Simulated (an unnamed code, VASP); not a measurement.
Given: the input of a run of the unnamed code on Re.

input.yaml

```yaml
crystal:
  lattice:
    - [0.0, 1.9346825647, 1.9346825647]
    - [1.9346825647, 0.0, 1.9346825647]
    - [1.9346825647, 1.9346825647, 0.0]
  atoms:
    - { symbol: Re, position: [0.0, 0.0, 0.0] }
hamiltonian:
  xc: pbe
  pseudopotentials: { kind: paw }
kpoints:
  mp_grid: { grid: [12, 12, 12] }
scf:
  occupations: { method: fermi_dirac, width: 0.05 }
output:
  forces: true
  stress: true
  eigenvalues: true
```

Potentials or basis: unnamed-code PAW.

Run with:

```sh
$ dft run input.yaml --threads 1 --pin off --max-ram 3584MiB --backend cpu --events-out ev --progress --plain --runs-dir out
```

Q: Set up the same calculation for VASP 6.6.1. Potentials there: VASP PAW PBE potentials, release 64 (Re).

A: As run (the cutoff follows the program's own potentials):

INCAR

```
PREC = Accurate
ENCUT = 520
EDIFF = 1E-7
ISMEAR = -1
SIGMA = 0.05
LREAL = False
LASPH = True
NELM = 100
ALGO = Normal
ISIF = 2
LWAVE = False
LCHARG = False
GGA = PE
NBANDS = 10
```

The input KPOINTS:

```
regular mesh
0
Gamma
  12 12 12
```

Contents of POSCAR:

```
Re
1.0
    0.0000000000      1.9346825647      1.9346825647
    1.9346825647      0.0000000000      1.9346825647
    1.9346825647      1.9346825647      0.0000000000
Re
1
Direct
    0.0000000000      0.0000000000      0.0000000000
```

Potentials or basis: VASP PAW PBE potentials, release 64 (Re).

Launch:

```sh
$ cat potpaw_PBE.64/Re/POTCAR > POTCAR
$ mpirun -np 1 vasp_std > vasp.out
```

Both were run:

|  | VASP | unnamed code | unnamed code less VASP |
| --- | --- | --- | --- |
| gap on the k mesh at the Fermi level (eV) | none | none | - |
| pressure (GPa) | 13.6 | 14.0 | +0.37 |

A gap of «none» marks a metal or a gap that the smearing closes. The two sets of potentials don't hold the same shells in valence.

Spin-orbit coupling is left out, which matters for the levels of Re.

Time and hardware:

- unnamed code: 1.1 s of wall time on 1 thread of an Intel Xeon at 2.3 GHz, started by `dft run input.yaml --threads 1 --pin off --max-ram 3584MiB --backend cpu --events-out ev --progress --plain --runs-dir out`.

Each run was timed once on a host shared with other jobs, which can slow it. A time includes anything else that the run computed. The unnamed code was a development build. These times show the scale of the cost.
